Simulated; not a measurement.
LaSi3Ru: relaxation of cell and atoms with PBE

Crystal: LaSi3Ru.

```
La Ru Si
1.0
    -2.13273    2.13273    4.98223
     2.13273   -2.13273    4.98223
     2.13273    2.13273   -4.98223
La Ru Si
1 1 3
Direct
  0.99929 0.99929 0.00000
  0.65565 0.65565 0.00000
  0.76066 0.26066 0.50000
  0.26066 0.76066 0.50000
  0.41773 0.41773 0.00000
```

The cell is a database's computed one.

| Item | Value |
| --- | --- |
| Program | unnamed code |
| Task | relaxation of cell and atoms |
| Functional | PBE |
| Potentials or basis | built-in PAW |
| Cutoff | 420 eV (not typed: the program's choice for these potentials) |
| k mesh | 9 × 9 × 9 |
| Occupations | fermi-dirac, width 0.05 eV |
| Spin | no spin polarisation |
| Target pressure | 10 GPa |
| Target pressure (GPa) | 10 |

```
Relaxed volume                                         : 16.95 Å³/atom
Relaxed cell                                           : a = 5.711 Å, b = 5.711 Å, c = 5.711 Å, α = 137.26°, β = 137.26°, γ = 62.03°
Space group after relaxing (to 0.05 Å)                 : I4mm (No. 107)
Energy change on relaxing (the enthalpy is what falls) : +37.3 meV/atom
Ionic steps                                            : 8
Pressure after relaxing                                : 10.0 GPa
Band gap on the k mesh                                 : none (metal or under the smearing width)
```

Step by step:
| step | energy change (eV) | largest force (eV/Å) | volume (Å³) |
| --- | --- | --- | --- |
| 1 | 0.0000 | 0.0704 | 90.65 |
| 2 | 0.4078 | 0.2857 | 81.99 |
| 3 | 0.1692 | 0.1047 | 85.05 |
| 4 | 0.1805 | 0.1162 | 84.86 |
| 5 | 0.1861 | 0.0232 | 84.75 |
| 6 | 0.1859 | 0.0137 | 84.76 |
| 7 | 0.1857 | 0.0005 | 84.76 |
| 8 | 0.1867 | 0.0006 | 84.76 |

Final structure:
```
CELL_PARAMETERS angstrom
-2.08078 2.08078 4.89413
2.08078 -2.08078 4.89413
2.08078 2.08078 -4.89413
ATOMIC_POSITIONS crystal
La 0.00106 0.00106 0.00000
Ru 0.65314 0.65314 0.00000
Si 0.76271 0.26271 0.50000
Si 0.26271 0.76271 0.50000
Si 0.41438 0.41438 0.00000
```

Levels at points of the mesh, in eV from the Fermi level:
```tsv
k point	band 16	band 17	band 18	band 19	band 20	band 21	band 22	band 23	band 24	band 25
(0.00, 0.00, 0.00)	-2.13	-1.84	-0.91	-0.91	0.69	0.69	1.72	2.56	2.57	2.70
```

It took 100 s on 2 threads of Arm Neoverse V1, on a shared host, peak memory 0.49 GiB.

Caveat: the plane-wave basis is chosen anew once the cell has moved, so the energies of steps on either side of that aren't comparable. Spin-orbit coupling is left out, which matters for the levels of La.
